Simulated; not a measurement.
**GaS: the band gap up the ladder of functionals**

How large is the gap of the published phase of GaS (P6_3/mmc), if it has one, with PBE, r2SCAN, HSE06, PBE+SOC, PBE0, LDA, DDH-PBE0, r2SCANh? One geometry serves all levels.

Code: an electronic-structure code. PAW datasets, plane waves. No spin polarisation and no zero-point or thermal motion.

**1. The cell**

The cell was relaxed beforehand with r2SCAN+rVV10.

The symmetry is P6_3/mmc (No. 194, hexagonal); a = 3.580 Å, c = 15.563 Å in the conventional setting, 21.59 Å³ an atom. Around Ga lie 3 S at 2.33 Å and 1 Ga at 2.44 Å; around S lie 3 Ga at 2.33 Å.

The structure in full:

```
CELL_PARAMETERS angstrom
3.57951 0.00000 0.00000
-1.78975 3.09994 0.00000
0.00000 0.00000 15.56312
ATOMIC_POSITIONS crystal
Ga 0.33333 0.66667 0.17170
Ga 0.66667 0.33333 0.67170
Ga 0.33333 0.66667 0.32830
Ga 0.66667 0.33333 0.82830
S 0.33333 0.66667 0.60286
S 0.66667 0.33333 0.10286
S 0.33333 0.66667 0.89714
S 0.66667 0.33333 0.39714
```

**2. Band structure with PBE**

The input, input.yaml:

```yaml
crystal:
  lattice:
    - [3.5795059867, 0.0, 0.0]
    - [-1.7897529933, 3.0999431175, 0.0]
    - [0.0, 0.0, 15.5631239447]
  atoms:
    - { symbol: Ga, position: [0.3333333333, 0.6666666667, 0.17169523] }
    - { symbol: Ga, position: [0.6666666667, 0.3333333333, 0.67169523] }
    - { symbol: Ga, position: [0.3333333333, 0.6666666667, 0.32830477] }
    - { symbol: Ga, position: [0.6666666667, 0.3333333333, 0.82830477] }
    - { symbol: S, position: [0.3333333333, 0.6666666667, 0.6028569187] }
    - { symbol: S, position: [0.6666666667, 0.3333333333, 0.1028569187] }
    - { symbol: S, position: [0.3333333333, 0.6666666667, 0.8971430813] }
    - { symbol: S, position: [0.6666666667, 0.3333333333, 0.3971430813] }
kpoints:
  mp_grid: { grid: [12, 12, 2] }
  band_path:
    path:
      - [[0.0, 0.0, 0.0], [0.5, 8.886343828033e-17, 0.0], [0.3333333333333, 0.3333333333333, 0.0], [0.0, 0.0, 0.0], [0.0, 0.0, 0.5], [0.5, 8.886343828033e-17, 0.5], [0.3333333333333, 0.3333333333333, 0.5], [0.0, 0.0, 0.5]]
      - [[0.5, 8.886343828033e-17, 0.5], [0.5, 8.886343828033e-17, 0.0]]
      - [[0.3333333333333, 0.3333333333333, 0.5], [0.3333333333333, 0.3333333333333, 0.0]]
    npoints: 10
hamiltonian:
  xc: pbe
scf:
  occupations: { method: fermi_dirac, width: 0.02 }
  n_extra_bands: 6
output:
  forces: true
  stress: true
  eigenvalues: true
```

The run is started by

```console
$ dft run input.yaml --threads 8 --pin off --max-ram 20275MiB --backend cpu --events-out ev --progress --plain --runs-dir out
```

Further steps of the session: Single point with r2SCAN; Single point with HSE06; PBE+SOC at the same geometry; PBE0 at the same geometry; Single point with LDA; Quasiparticle levels, G0W0@PBE; Quasiparticle levels, G0W0@PBE; Single point with DDH-PBE0; Single point with r2SCANh.

**Question.** What will these runs give? Wanted: for each run, gap; kind; from PBE.

**Answer**, as computed:

| level | gap (eV) | kind | from PBE (eV) |
| --- | --- | --- | --- |
| PBE | 1.62 | Γ to M | 0 |
| r2SCAN | 1.91 | Γ to M | +0.29 |
| HSE06 | 2.33 | Γ to M | +0.71 |
| PBE+SOC | 1.62 | Γ to M | +0.00 |
| PBE0 | 3.02 | Γ to M | +1.40 |
| LDA | 1.48 | Γ to M | -0.14 |
| DDH-PBE0 | 2.50 | Γ to M | +0.88 |
| r2SCANh | 2.41 | Γ to M | +0.79 |

Meshes: PBE 12×12×2, r2SCAN 12×12×2, HSE06 6×6×2, PBE+SOC 12×12×2, PBE0 6×6×2, LDA 12×12×2, DDH-PBE0 6×6×2, r2SCANh 6×6×2

**Reading.** LDA gives the least gap, 1.48 eV, and PBE0 the largest, 3.02 eV. PBE reaches 70 % of the HSE06 value, and r2SCAN 82 %. PBE0 lies 0.69 eV above HSE06, which differs from it by screening the long-range exchange. Spin-orbit coupling changes the PBE gap by +0.00 eV, which is little. A measured gap is 2.53 eV (indirect; 300 K; quoted in “Vapor-liquid-solid growth of highly-mismatched semiconductor nanowires with high-fidelity van der Waals layer stacking”, 2022, arxiv:2211.03366). The misses are: PBE -0.91, r2SCAN -0.62, HSE06 -0.20, PBE+SOC -0.91, PBE0 +0.49, LDA -1.05, DDH-PBE0 -0.03, r2SCANh -0.12 eV; DDH-PBE0 comes nearest. 3 values of this kind are on record (2.53 to 2.59 eV); this one was drawn at random. The calculation is for fixed nuclei; the measurement holds lattice motion too.

**Sources of the measured values.**

From “Vapor-liquid-solid growth of highly-mismatched semiconductor nanowires with high-fidelity van der Waals layer stacking”, 2022, arxiv:2211.03366, for a bulk crystal of GaS at 300 K: band gap 2.53 eV (indirect).

Cost: 10 timed runs behind this (inputs of 8 atoms; 2 unconverged or failed) lasted 4.3 s to 9.9 min of wall time each (median 2.3 min), on 8 threads of Intel Xeon at 2.7 GHz. Of these: LDA single point, 4.3 s; PBE band structure, 6.5 s; r2SCAN single point, 7.7 s; HSE06 single point, 2.2 min; PBE0 single point, 2.4 min; r2SCANh single point, 2.8 min. The times give a sense of scale, and aren't a controlled comparison. The hosts were shared, and the program was a development build.
